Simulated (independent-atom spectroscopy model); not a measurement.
EuAl₄Si₂Ir: X-ray fluorescence

Material: EuAl₄Si₂Ir, density 5.803 g/cm³ (from a cell in the Crystallography Open Database). Simulated primary fluorescence of a thick homogeneous sample (Sherman equation, xraylib cascade cross sections); no secondary enhancement or detector response. Only a fixed set of main lines is modelled (Kα, Kβ; from Sc Lℓ, Lη, Lα, Lβ1-4,6,15, Lγ1-3; from Gd Mα and Mβ, which are rough), and Siegbahn partners within 80 eV are merged at their weighted mean. Lines under 1 keV or 0.3 % are left out.

Conditions: 12 keV photons, incidence 90°, take-off 30° from the surface.

```csv
energy (keV),assignment,relative intensity,depth (μm)
1.979,"Ir Mα1,2",1.2,0.38
2.052,Ir Mβ,0.35,0.39
5.177,Eu Lℓ,0.61,2.0
5.817,Eu Lη,0.31,2.6
5.843,"Eu Lα1,2",19.5,2.6
6.438,Eu Lβ4,1.9,3.2
6.457,Eu Lβ1,14.0,3.2
6.571,Eu Lβ3,2.8,3.3
6.844,"Eu Lβ2,15",4.5,3.6
7.484,Eu Lγ1,2.4,3.2
7.784,"Eu Lγ2,3",1.1,3.0
8.041,Ir Lℓ,4.0,3.2
9.167,"Ir Lα1,2",100.0,3.9
10.525,Ir Lβ6,1.5,5.0
10.919,"Ir Lβ2,15",24.9,5.3
```

The depth is the 1/e sampling depth of each line in this geometry.

No peak is listed for Al, Si: its lines are not excited, lie outside the range or fall under the cut.
